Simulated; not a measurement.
**LiCu2P2: computed DOS**

Space group I4/mmm (No. 139). a = 3.887 Å, b = 3.887 Å, c = 9.550 Å, α = 90.00°, β = 90.00°, γ = 90.00°
| atom | site | symmetry | x | y | z |
| --- | --- | --- | --- | --- | --- |
| Li | 2a | 4/mmm | 0.0000 | 0.0000 | 0.0000 |
| Cu | 4d | -4m2 | 0.0000 | 0.5000 | 0.2500 |
| P | 4e | 4mm | 0.0000 | 0.0000 | 0.3880 |

The runs use the primitive cell with vectors (-1.944, 1.944, 4.775), (1.944, -1.944, 4.775), (1.944, 1.944, -4.775) Å, to which the k mesh refers.

The cell is COD entry 2107157, as deposited and not checked against the literature; nothing was relaxed.

Level of theory: DFT, PBE, all-electron LAPW, scalar-relativistic.

Settings: a Γ-centred 8×8×10 k mesh, Fermi–Dirac smearing of 0.05 eV, basis error target 1 meV/atom, no spin polarisation; this mesh doesn't keep the crystal's whole symmetry, which leaves small spurious terms.

States per eV and cell, averaged over 0.4 eV, from -9.8 to 4.4 eV, with energies (bin centres) from the Fermi level; empty bins are left out. The partial columns, the largest 3 alone, are projections on Löwdin-orthogonalised atomic shells (those that the program's projection atoms carry: the occupied ones and, for some elements, an empty d or f shell; other empty shells have no column), summed over atoms of an element. Weights on diffuse s and p shells depend on that basis and aren't pure angular character.

```
E (eV)  total  Cu 3d  P 3p  Cu 4s
  -9.7   1.60   0.15  0.27   0.07
  -7.3   0.17   0.02  0.12   0.02
  -6.9   1.34   0.14  0.89   0.23
  -6.5   2.41   0.36  1.55   0.39
  -6.1   2.02   0.53  1.18   0.21
  -5.7   2.78   0.85  1.60   0.19
  -5.3   3.04   1.18  1.59   0.14
  -4.9   3.74   1.96  1.58   0.13
  -4.5   4.04   2.27  1.54   0.14
  -4.1   8.08   6.57  1.24   0.07
  -3.7  11.56  10.24  0.88   0.05
  -3.3  13.05  12.36  0.44   0.04
  -2.9   3.58   3.14  0.31   0.01
  -2.5   3.85   2.75  0.67   0.06
  -2.1   3.12   1.93  0.90   0.06
  -1.7   3.07   1.53  1.16   0.12
  -1.3   2.40   0.99  1.11   0.10
  -0.9   2.18   0.76  1.12   0.07
  -0.5   1.32   0.38  0.74   0.05
  -0.1   1.06   0.26  0.63   0.04
   0.3   0.91   0.20  0.58   0.03
   0.7   0.72   0.13  0.46   0.02
   1.1   0.79   0.09  0.40   0.02
   1.5   0.77   0.06  0.34   0.03
   1.9   1.76   0.11  0.63   0.16
   2.3   1.82   0.10  0.52   0.29
   2.7   2.03   0.08  0.39   0.38
   3.1   2.40   0.07  0.40   0.44
   3.5   2.08   0.05  0.35   0.34
   3.9   1.96   0.04  0.26   0.34
   4.3   3.15   0.05  0.42   0.44
```

Question: Where is the centre of the filled Cu 3d states between -14 eV and the top of the filled states?

Answer: -3.55 eV from the Fermi level.

Timing: the run behind this (5 atoms in its input) needed 85 s of wall time on 2 threads (processor not recorded). The program was a development build.
